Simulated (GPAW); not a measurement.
Runs of GPAW 26.7.0 on NaF (Villiaumite). The structure is cubic, space group Fm-3m (No. 225). The conventional cell has a = 4.640 Å, b = 4.640 Å, c = 4.640 Å, α = 90.00°, β = 90.00°, γ = 90.00°. Around Na (site symmetry m-3m) lie 6 F at 2.32 Å. F (site symmetry m-3m) is surrounded by 6 Na at 2.32 Å. 

| task | level | potentials or basis | cell | k mesh | cutoff (eV) | smearing | band path | band points | optimizer | fmax | max steps | gap on the mesh (eV) | pressure (GPa) | V0 of scaled cells (Å³/atom) | relaxed volume (Å³/atom) | B0 (GPa) |
| --- | --- | --- | --- | --- | --- | --- | --- | --- | --- | --- | --- | --- | --- | --- | --- | --- |
| equation of state | PBEsol+D3 | PAW data sets generated in the run's folder for this functional, pw | as given | 8 × 8 × 8 | 800 | fermi-dirac 0.05 eV | - | - | - | - | - | - | - | 12.17 | - | 49 |
| equation of state | PBE+D3 | GPAW PAW data sets (gpaw-data 1.2.1), pw | as given | 8 × 8 × 8 | 800 | fermi-dirac 0.05 eV | - | - | - | - | - | - | - | 12.49 | - | 46 |
| band structure | M06-L | GPAW PAW data sets (gpaw-data 1.2.1), pw | as given | 8 × 8 × 8 | 800 | fermi-dirac 0.05 eV | GXWKGLUWLK,UX | 80 | - | - | - | 7.74 | -0.6 | - | - | - |
| relaxation of cell and atoms | PBEsol+D4 | PAW data sets generated in the run's folder for this functional, pw | relaxed | 10 × 10 × 10 | 800 | fermi-dirac 0.05 eV | - | - | BFGS | 0.02 eV/Å | 60 | 6.32 | 0.1 | - | 12.11 | - |
| relaxation of cell and atoms | PBEsol+D3(BJ) | PAW data sets generated in the run's folder for this functional, pw | relaxed | 10 × 10 × 10 | 800 | fermi-dirac 0.05 eV | - | - | BFGS | 0.02 eV/Å | 60 | 6.50 | 0.0 | - | (d) | - |
| equation of state | PBE | GPAW PAW data sets (gpaw-data 1.2.1), pw | as given | 10 × 10 × 10 | 800 | fermi-dirac 0.05 eV | - | - | - | - | - | - | - | 12.99 | - | (a) |
| equation of state | PBE+D3(BJ) | GPAW PAW data sets (gpaw-data 1.2.1), pw | as given | 8 × 8 × 8 | 800 | fermi-dirac 0.05 eV | - | - | - | - | - | - | - | 12.41 | - | 51 |
| relaxation of cell and atoms | PBEsol+D3 | PAW data sets generated in the run's folder for this functional, pw | relaxed | 10 × 10 × 10 | 800 | fermi-dirac 0.05 eV | - | - | BFGS | 0.02 eV/Å | 60 | 6.45 | 0.2 | - | 11.82 | - |
| single point | PBEsol | PAW data sets generated in the run's folder for this functional, pw | as given | 10 × 10 × 10 | 800 | fermi-dirac 0.05 eV | - | - | - | - | - | 6.16 | -1.1 | - | - | - |
| relaxation of cell and atoms | PBEsol+D3(BJ)+ATM | PAW data sets generated in the run's folder for this functional, pw | relaxed | 10 × 10 × 10 | 800 | fermi-dirac 0.05 eV | - | - | BFGS | 0.02 eV/Å | 60 | 6.46 | 0.0 | - | 11.81 | - |
| band structure | r2SCAN | GPAW PAW data sets (gpaw-data 1.2.1), pw | as given | 10 × 10 × 10 | 800 | fermi-dirac 0.05 eV | GXWKGLUWLK,UX | 60 | - | - | - | (c) | (b) | - | - | - |

Alike in all rows: no spin polarisation.

Question: Fill in the values left out.

Answer: (a) 47; (b) -2.4; (c) 7.11; (d) 11.74.

Caveats: the real-space grid changes only in steps as the cell moves (some runs); the PAW data sets were made with another functional, which shifts forces and pressure a little (some runs).

A k mesh can miss the band edges.

Not every run made on this cell is shown here.

Timing: 11 timed runs behind this (inputs of 2 atoms) took 12 s to 4.2 min of wall time each (median 98 s), on one thread of various Arm Neoverse and Intel Xeon processors. Among them: PBEsol single point, 12 s; PBEsol+D3(BJ) cell relaxation, 68 s; PBE+D3(BJ) equation of state, 98 s; PBEsol+D3 equation of state, 1.7 min; PBEsol+D4 cell relaxation, 1.9 min; M06-L band structure, 4.2 min. The times give a sense of scale, and aren't a controlled comparison. The hosts were shared with other jobs.
